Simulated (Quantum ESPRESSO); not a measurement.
## NiTe2 (Melonite) in Quantum ESPRESSO: the effect of target pressure

NiTe2 (Melonite):

```
Te Ni
1.0
     3.86100    0.00000    0.00000
    -1.93050    3.34372    0.00000
     0.00000    0.00000    5.29700
Te Ni
2 1
Direct
  0.66667 0.33333 0.75000
  0.33333 0.66667 0.25000
  0.00000 0.00000 0.00000
```

Alike in all runs:

```yaml
Program: Quantum ESPRESSO 7.5
Task: relaxation of cell and atoms
Functional: PBEsol
Potentials_or_basis: GBRV 1.5 PBEsol
Cutoff: 707 eV
Density_cutoff: 5633 eV
k_mesh: 6 × 6 × 4
Occupations: fermi-dirac, width 0.05 eV
Spin: collinear spin, ferromagnetic start
Starting_moments: "[0.0, 0.0, 1.0] μB"
```

Each run relaxes the cell or the atoms first.

| target pressure | relaxed volume (Å³/atom) |
| --- | --- |
| 0 GPa | 21.94 |
| 2 GPa | 21.36 |
| 5 GPa | 20.66 |
| 10 GPa | 19.75 |
| 20 GPa | ? |
| 30 GPa | 17.50 |

**Question.** What does the run with target pressure 20 GPa give?

**Answer.** Relaxed volume 18.45 Å³/atom.

Worked out: In Murnaghan's law V^(-B') rises as a straight line in P. The other rows fit best with B' = 4.9, V0 = 21.93 Å³/atom and B0 = 73 GPa, which gives 18.43 Å³/atom at 20 GPa, against the run's 18.45.

Caveats: the volume moved by over 15 % at a fixed basis, so the end points are rough (some runs).

Timing: 6 timed runs behind this (PBEsol cell relaxation; inputs of 3 atoms) took 8.3 to 9.4 min of wall time each (median 9.1 min), on 2 MPI ranks of Intel Xeon at 2.7 GHz. Launch command: `OMP_NUM_THREADS=1 mpirun -n 2 pw.x -nk 2 -in pw.in > pw.out`. The hosts were shared with other jobs, which can slow a run.
